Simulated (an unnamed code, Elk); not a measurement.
# Deep levels in HfO2

```yaml
crystal:
  lattice:
    - [0.00000, 2.55750, 2.55750]
    - [2.55750, 0.00000, 2.55750]
    - [2.55750, 2.55750, 0.00000]
  atoms:
    - { symbol: Hf, position: [0.00000, 0.00000, 0.00000] }
    - { symbol: O, position: [0.25000, 0.25000, 0.25000] }
    - { symbol: O, position: [0.75000, 0.75000, 0.75000] }
```

Atom numbers follow the list: Hf1, O2, O3.

The cell is COD entry 9009016, as deposited and not checked against the literature; nothing was relaxed.

These are results of Elk 11.2.3 with local patches, DFT, PBE, all-electron APW+lo, Dirac cores, scalar-relativistic bands, not measurements.

Settings: a Γ-centred 9×9×9 k mesh, Fermi–Dirac smearing of 0.0136 eV, R·Kmax = 8 on the mean sphere radius, lmax = 10, no spin polarisation; the unnamed code's LAPW agrees with Elk's plain run of this crystal within 0.15 eV in the gap (where the two part, Elk's levels and gaps are left out).

Levels are Kohn–Sham eigenvalues in eV below the valence-band top. Cores are solved by the Dirac equation on point nuclei, without Breit or QED terms; the bands are scalar-relativistic. These are initial-state values: measured binding energies are usually larger (except deep s levels of the heaviest atoms), while splittings and shifts carry over better.

Hf1 (sphere radius 2.33 bohr, 69.08 e inside): 1s 65196.4, 2s 11138.0, 2p1/2 10636.4, 2p3/2 9444.4, 3s 2533.3, 3p1/2 2311.2, 3p3/2 2055.7, 3d3/2 1680.16, 3d5/2 1624.45, 4s 505.78, 4p1/2 414.79, 4p3/2 356.34, 4d3/2 206.94, 4d5/2 196.23

(1) List the core levels of O2.

Shifts from these values (positive: deeper below the valence-band top) under changes of the run:

```csv
change,Hf1 1s (eV),Hf1 4d5/2 (eV),O2 1s (eV)
volume scaled by 0.94,-0.37,-0.34,-0.06
volume scaled by 0.98,-0.12,-0.11,-0.02
volume scaled by 1.01,+0.06,+0.06,+0.01
volume scaled by 1.04,+0.23,+0.22,+0.04
volume scaled by 0.96,-0.24,-0.22,-0.04
volume scaled by 0.99,-0.06,-0.06,-0.01
volume scaled by 1.02,+0.12,+0.11,+0.02
volume scaled by 1.06,+0.35,+0.32,+0.06
```

Answers

(1) 1s 504.17.

Wall-clock times with 3 atoms in the input: unnamed code, 18 s, on one thread of Arm Neoverse V1 or Intel Xeon 6975P-C (Granite Rapids), where recorded. Each time covers all that its run computed. Some hosts were shared, so the times are rough. The unnamed code was a development build.
